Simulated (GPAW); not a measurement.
# Mo3Pt (Pm-3m) in GPAW: further runs

Runs on Mo3Pt. Level: PBEsol. Tasks: band structure.

Program: GPAW 26.7.0. These are calculated values, not measurements. Logs are shortened: lines on timing, memory, paths and dates and some standing lists are left out, and cuts for length are marked. The log counts tension as positive stress, the text compression.

## Step 1: Starting point

The structure is cubic, space group Pm-3m (No. 221). The conventional cell has a = 3.974 Å, b = 3.974 Å, c = 3.974 Å, α = 90.00°, β = 90.00°, γ = 90.00°. Around Pt (site symmetry m-3m) lie 12 Mo at 2.81 Å. Mo (site symmetry 4/mmm) is surrounded by 4 Pt at 2.81 Å and 8 Mo at 2.81 Å.

The cell comes from a database or a generator and needn't be the stable form of this composition.

## Step 2: Band structure, PBEsol

The input, run.py:

```python
from ase import Atoms
from ase.dft.bandgap import bandgap
from ase.io import write
from ase.units import GPa
from gpaw import GPAW, PW, setup_paths

setup_paths.insert(0, '.')

atoms = Atoms(['Pt', 'Mo', 'Mo', 'Mo'],
              cell=[[3.973984, 0.0, 0.0],
                    [0.0, 3.973984, 0.0],
                    [0.0, 0.0, 3.973984]],
              scaled_positions=[[0.0, 0.0, 0.0],
                                [0.5, 0.5, 0.0],
                                [0.5, 0.0, 0.5],
                                [0.0, 0.5, 0.5]],
              pbc=True)

calc = GPAW(mode=PW(600),
            xc='PBEsol',
            kpts={'size': (7, 7, 7), 'gamma': True},
            occupations={'name': 'fermi-dirac', 'width': 0.05},
            nbands=51,
            convergence={'density': 1e-05, 'energy': 1e-05},
            maxiter=150,
            txt='gpaw.txt')
atoms.calc = calc
energy = atoms.get_potential_energy()
forces = atoms.get_forces()
stress = atoms.get_stress()
calc.write('gs.gpw')
write('result.traj', atoms)
print(f'Energy: {energy:.6f} eV')
print('Forces (eV/A):')
print(forces.round(4))
print('Stress (GPa):', (stress / GPa).round(3))
print('Fermi level:', round(calc.get_fermi_level(), 4), 'eV')
print(f'Gap: {bandgap(calc)[0]:.4f} eV, direct: {bandgap(calc, direct=True)[0]:.4f} eV')

path = atoms.cell.bandpath('GXMGRX,MR', npoints=60, eps=1e-4)
bs_calc = calc.fixed_density(kpts=path, symmetry='off', nbands=71,
                             convergence={'bands': 'CBM+6.0', 'eigenstates': 1e-6}, txt='bands.txt')
bs = bs_calc.band_structure()
bs.write('bs.json')
print(f'Gap on the path: {bandgap(bs_calc)[0]:.4f} eV')
```

Potentials or basis: PAW data sets generated in the run's folder for this functional, pw.

Launch:

```console
$ gpaw-setup -f PBEsol Mo Pt
$ OMP_NUM_THREADS=1 python run.py
```

gpaw.txt:

```text
__  _  _
 | _ |_)|_||  |
 |__||  | ||/\| - 26.7.0

Input parameters:
  mode=PW(ecut=600.0),
  convergence={'density': 1e-05, 'energy': 1e-05},
  kpts=MonkhorstPack(size=(7, 7, 7), gamma=True),
  maxiter=150,
  nbands=51,
  occupations=Occupations(name='fermi-dirac', width=0.05),
  xc=XC(name='PBEsol')

Diagonalizing LCAO Hamiltonian
Converting LCAO to pw mode
   .---------.
  /|         |
 * |         |
 |Mo         |
 | |         |
 | .--Mo-----.
 |/    Mo   /
 Pt--------*

Atoms  # Å, Bohr magnetons
|   | symbol |        x |        y |        z |    initial magnetic moments |
|---|--------|----------|----------|----------|-----------------------------|
| 0 |     Pt | 0.000000 | 0.000000 | 0.000000 | ( 0.0000,  0.0000,  0.0000) |
| 1 |     Mo | 1.986992 | 1.986992 | 0.000000 | ( 0.0000,  0.0000,  0.0000) |
| 2 |     Mo | 1.986992 | 0.000000 | 1.986992 | ( 0.0000,  0.0000,  0.0000) |
| 3 |     Mo | 0.000000 | 1.986992 | 1.986992 | ( 0.0000,  0.0000,  0.0000) |

Unit cell  # Å
| periodic |        x |        y |        z |  lengths |    angles |
|----------|----------|----------|----------|----------|-----------|
|      yes | 3.973984 | 0.000000 | 0.000000 | 3.973984 | 90.000000 |
|      yes | 0.000000 | 3.973984 | 0.000000 | 3.973984 | 90.000000 |
|      yes | 0.000000 | 0.000000 | 3.973984 | 3.973984 | 90.000000 |

Number of symmetries: 48
Symmetry operations  # r_c * U_cc + t_c -> r_c
|    | kind |            matrix            |
|----|------|------------------------------|
|  0 |  E   |  1, 0, 0,  0, 1, 0,  0, 0, 1 |
|  1 |  σ   |  1, 0, 0,  0, 1, 0,  0, 0,-1 |
|  2 |  σ   |  1, 0, 0,  0, 0, 1,  0, 1, 0 |
|  3 |  C4  |  1, 0, 0,  0, 0, 1,  0,-1, 0 |
|  4 |  C4  |  1, 0, 0,  0, 0,-1,  0, 1, 0 |
|  5 |  σ   |  1, 0, 0,  0, 0,-1,  0,-1, 0 |
|  6 |  σ   |  1, 0, 0,  0,-1, 0,  0, 0, 1 |
|  7 |  C2  |  1, 0, 0,  0,-1, 0,  0, 0,-1 |
|  8 |  σ   |  0, 1, 0,  1, 0, 0,  0, 0, 1 |
|  9 |  C2  |  0, 1, 0,  1, 0, 0,  0, 0,-1 |
| 10 |  C3  |  0, 1, 0,  0, 0, 1,  1, 0, 0 |
| 11 |  S6  |  0, 1, 0,  0, 0, 1, -1, 0, 0 |
| 12 |  S6  |  0, 1, 0,  0, 0,-1,  1, 0, 0 |
| 13 |  C3  |  0, 1, 0,  0, 0,-1, -1, 0, 0 |
| 14 |  C4  |  0, 1, 0, -1, 0, 0,  0, 0, 1 |
| 15 |  S4  |  0, 1, 0, -1, 0, 0,  0, 0,-1 |
| 16 |  C3  |  0, 0, 1,  1, 0, 0,  0, 1, 0 |
| 17 |  S6  |  0, 0, 1,  1, 0, 0,  0,-1, 0 |
| 18 |  σ   |  0, 0, 1,  0, 1, 0,  1, 0, 0 |
| 19 |  C4  |  0, 0, 1,  0, 1, 0, -1, 0, 0 |
| 20 |  C2  |  0, 0, 1,  0,-1, 0,  1, 0, 0 |
| 21 |  S4  |  0, 0, 1,  0,-1, 0, -1, 0, 0 |
| 22 |  S6  |  0, 0, 1, -1, 0, 0,  0, 1, 0 |
| 23 |  C3  |  0, 0, 1, -1, 0, 0,  0,-1, 0 |
| 24 |  S6  |  0, 0,-1,  1, 0, 0,  0, 1, 0 |
| 25 |  C3  |  0, 0,-1,  1, 0, 0,  0,-1, 0 |
| 26 |  C4  |  0, 0,-1,  0, 1, 0,  1, 0, 0 |
| 27 |  σ   |  0, 0,-1,  0, 1, 0, -1, 0, 0 |
| 28 |  S4  |  0, 0,-1,  0,-1, 0,  1, 0, 0 |
| 29 |  C2  |  0, 0,-1,  0,-1, 0, -1, 0, 0 |
| 30 |  C3  |  0, 0,-1, -1, 0, 0,  0, 1, 0 |
| 31 |  S6  |  0, 0,-1, -1, 0, 0,  0,-1, 0 |
| 32 |  C4  |  0,-1, 0,  1, 0, 0,  0, 0, 1 |
| 33 |  S4  |  0,-1, 0,  1, 0, 0,  0, 0,-1 |
| 34 |  S6  |  0,-1, 0,  0, 0, 1,  1, 0, 0 |
| 35 |  C3  |  0,-1, 0,  0, 0, 1, -1, 0, 0 |
| 36 |  C3  |  0,-1, 0,  0, 0,-1,  1, 0, 0 |
| 37 |  S6  |  0,-1, 0,  0, 0,-1, -1, 0, 0 |
| 38 |  σ   |  0,-1, 0, -1, 0, 0,  0, 0, 1 |
| 39 |  C2  |  0,-1, 0, -1, 0, 0,  0, 0,-1 |
| 40 |  σ   | -1, 0, 0,  0, 1, 0,  0, 0, 1 |
| 41 |  C2  | -1, 0, 0,  0, 1, 0,  0, 0,-1 |
| 42 |  C2  | -1, 0, 0,  0, 0, 1,  0, 1, 0 |
| 43 |  S4  | -1, 0, 0,  0, 0, 1,  0,-1, 0 |
| 44 |  S4  | -1, 0, 0,  0, 0,-1,  0, 1, 0 |
[... 75 lines left out ...]

  Mo:
    name:    Molybdenum
    Z:       42.0
    valence: 14
    core:    28
    charge:  0.0  # [|e|]
    compensation charges:
      type: gauss
      rc: 0.38  # [Å]
      lmax: 2
    cutoffs:
      filter: 2.16  # [Å]
      core: 1.42  # [Å]
    projectors
    | kind |    occ | energy [eV] | rcut [Å] |
    |------|--------|-------------|----------|
    |   4s |  2.000 |     -64.262 |    1.238 |
    |   5s |  1.000 |      -4.116 |    1.238 |
    |   4p |  6.000 |     -38.461 |    1.296 |
    |   5p |  0.000 |      -1.012 |    1.296 |
    |   4d |  5.000 |      -3.770 |    1.296 |
    |    d |        |      23.442 |    1.296 |

    Using partial waves for Mo as LCAO basis

Reference energy: -830459.724704  # eV

eigensolver:
  PPCG
  Converge bands: occupied
  niter=2

density mixing:
  MSR1-Mixer
  Pratt-step length: 0.05
  Maximum mixing coefficient: 0.75
  Old densities: 10
  SVD Regularization: 0.005
  Good broyden scale: 1.0
  Trust region scale: 1.0
  Backstep threshold: 4.0
  History deletion threshold: 6.0
  Fourier metric: weight=20.0, sigma=0.015

occupation numbers:
  Fermi-Dirac:
    width: 0.0500  # eV

poisson solver:
  ecut: 4800.0  # eV

xc functional:
  name: PBEsol with 2 nearest neighbor stencil

convergence criteria:
- Maximum integral of absolute [dens]ity change: 1e-05 electrons / valence electron
- Maximum [total energy] change in last 3 cyles: 1e-05 eV / valence electron
- Maximum integral of absolute [eigenst]ate change: 4e-08 eV^2 / valence electron
maximum number of iterations: 150

SCF iterations
|iter     | |      energy | eigst |  dens |
|---------|-|-------------|-------|-------|
|iter:   1| |  -47.518496 | +0.45 |       |
|iter:   2| |  -46.859723 | -1.61 | -1.01 |
|iter:   3| |  -45.316215 | -0.88 | -1.05 |
|iter:   4| |  -45.014130 | -1.24 | -1.29 |
|iter:   5| |  -43.929586 | -2.09 | -1.47 |
|iter:   6| |  -43.899112 | -2.79 | -1.98 |
|iter:   7| |  -43.889600 | -3.78 | -2.23 |
|iter:   8| |  -43.889188 | -4.31 | -2.71 |
|iter:   9| |  -43.889237c| -5.55 | -3.74 |
|iter:  10| |  -43.889249c| -5.95 | -4.09 |
|iter:  11| |  -43.889250c| -7.23 | -5.05c|
|iter:  12| |  -43.889249c| -7.62c| -5.21c|

Converged in 12 steps
Energy contributions relative to reference atoms: (reference = -830459.724704)

Energy contributions:
  Kinetic:         -62.568081
  Coulomb:          41.755185
  Zero:             -1.279472
  External:          0.000000
  Xc:              -21.777209
  Entropy:          -0.039346
  Spinorbit:         0.000000
  ----------------------------
  Free energy:     -43.908922
  Extrapolated:    -43.889249

dipole moment: (-28.747867, -28.747867, -28.747867)  # |e|*Ang

Fermi level: 12.602
Eigenvalues  # (at kpt = [0.000, 0.000, 0.000])
| band index |      eig [eV] | occ [0-2] |
|------------|---------------|-----------|
|          0 |       -48.200 |     2.000 |
|        ... |               |           |
|         17 |         6.692 |     2.000 |
|         18 |         7.320 |     2.000 |
|         19 |         7.320 |     2.000 |
|         20 |         7.320 |     2.000 |
|         21 |         7.336 |     2.000 |
|         22 |        10.854 |     2.000 |
[... 8 lines left out ...]
|         31 |        15.638 |     0.000 |
|         32 |        15.900 |     0.000 |
|        ... |               |           |
|         50 |        31.608 |     0.000 |

No gap
No difference between direct/indirect transitions

Forces  # eV/Ang
|       x |        y |       z |
|---------|----------|---------|
| 0.00000 | -0.00000 | 0.00000 |  # Pt   0
| 0.00000 |  0.00000 | 0.00000 |  # Mo   1
| 0.00000 |  0.00000 | 0.00000 |  # Mo   2
| 0.00000 |  0.00000 | 0.00000 |  # Mo   3

Stress tensor  # eV/Ang^3
|        x |        y |        z |
|----------|----------|----------|
| 0.063749 | 0.000000 | 0.000000 |
| 0.000000 | 0.063749 | 0.000000 |
| 0.000000 | 0.000000 | 0.063749 |

# Writing to gs.gpw (mode='')
```

stdout:

```text
Energy: -43.889249 eV
Forces (eV/A):
[[ 0. -0.  0.]
 [ 0.  0.  0.]
 [ 0.  0.  0.]
 [ 0.  0.  0.]]
Stress (GPa): [10.214 10.214 10.214  0.     0.     0.   ]
Fermi level: 12.6022 eV
Gap: 0.0000 eV, direct: 0.0000 eV
Gap on the path: 0.0000 eV
```

bands.txt:

```text
Diagonalizing LCAO Hamiltonian
Converting LCAO to pw mode
convergence criteria:
- Maximum integral of absolute [eigenst]ate change: 1e-06 eV^2 / valence electron
maximum number of iterations: 150

SCF iterations
|iter     | |      energy | eigst |  dens |
|---------|-|-------------|-------|-------|
|iter:   1| |             | +0.58 |       |
[... 65 lines left out ...]
         [0.5       , 0.5       , 0.0625    ],
         [0.5       , 0.5       , 0.125     ],
         [0.5       , 0.5       , 0.1875    ],
         [0.5       , 0.5       , 0.25      ],
         [0.5       , 0.5       , 0.3125    ],
         [0.5       , 0.5       , 0.375     ],
         [0.5       , 0.5       , 0.4375    ],
         [0.5       , 0.5       , 0.5       ]])),
  maxiter=150,
  nbands=71,
  occupations=Occupations(name='fermi-dirac', width=0.05),
  symmetry=Symmetry(point_group=False, time_reversal=False),
  xc=XC(name='PBEsol')
```

Wall time 2.1 min (1 thread of Arm Neoverse V2, shared host); peak memory 0.42 GiB.

What came out:

- Free energy: -43.9089 eV
- Pressure: -10.2 GPa
- Band gap along the path: none (metal or under the smearing width)

Levels at the corners of the path, in eV from the Fermi level:
```tsv
point	band 25	band 26	band 27	band 28	band 29	band 30	band 31	band 32
Γ	-1.75	0.27	0.27	2.74	2.74	2.74	3.04	3.04
X	-2.20	-2.20	-0.12	0.02	0.02	0.66	0.96	1.08
M	-1.97	-1.95	-1.95	-1.91	0.36	0.36	0.47	0.47
Γ	-1.75	0.27	0.27	2.74	2.74	2.74	3.04	3.04
R	-1.02	-1.02	-1.02	0.73	0.73	0.73	1.63	2.47
X	-2.20	-2.20	-0.12	0.02	0.02	0.66	0.96	1.08
M	-1.97	-1.95	-1.95	-1.91	0.36	0.36	0.47	0.47
R	-1.02	-1.02	-1.02	0.73	0.73	0.73	1.63	2.47
```

Caveat: spin-orbit coupling is left out, which moves the levels of the heavy elements.

## Step 3: Band structure, PBEsol, spin-orbit coupling, no magnetisation

run.py, as its differences from that of step 2:

```diff
@@ -1 +1,2 @@
+import numpy as np
 from ase import Atoms
@@ -5,2 +6,3 @@
 from gpaw import GPAW, PW, setup_paths
+from gpaw.spinorbit import soc_eigenstates
 
@@ -45 +47,7 @@
 print(f'Gap on the path: {bandgap(bs_calc)[0]:.4f} eV')
+
+soc = soc_eigenstates(bs_calc, theta=90, phi=45)
+np.savetxt('soc_bands.dat', soc.eigenvalues(), fmt='%.4f')
+mesh = soc_eigenstates('gs.gpw', theta=90, phi=45)
+np.savetxt('soc_mesh.dat', mesh.eigenvalues(), fmt='%.4f')
+print('Fermi level with spin-orbit coupling:', round(mesh.fermi_level, 4), 'eV')
```

Potentials or basis: PAW data sets generated in the run's folder for this functional, pw.

Launch:

```console
$ gpaw-setup -f PBEsol Mo Pt
$ OMP_NUM_THREADS=1 python run.py
```

It took 2.2 min on 1 thread of Arm Neoverse V2, shared host; peak memory 0.58 GiB.

Results (log left out):

* Free energy: -43.9089 eV
* Pressure: -10.2 GPa
* Band gap along the path: none (metal or under the smearing width)

Levels at the corners of the path, in eV from the Fermi level:
```csv
point,band 54,band 55,band 56,band 57,band 58,band 59
Γ,0.27,2.54,2.54,2.54,2.54,2.67
X,-0.17,-0.07,-0.07,0.05,0.05,0.62
M,-1.93,-1.93,-1.93,0.28,0.28,0.37
Γ,0.27,2.54,2.54,2.54,2.54,2.67
R,-0.98,0.19,0.19,1.03,1.03,1.03
X,-0.17,-0.07,-0.07,0.05,0.05,0.62
M,-1.93,-1.93,-1.93,0.28,0.28,0.37
R,-0.98,0.19,0.19,1.03,1.03,1.03
```

Caveat: spin-orbit coupling was added after a scalar SCF, so levels and gaps hold it while energy, forces, pressure and moments don't; this program's spin-orbit splittings come out too wide for heavy elements.
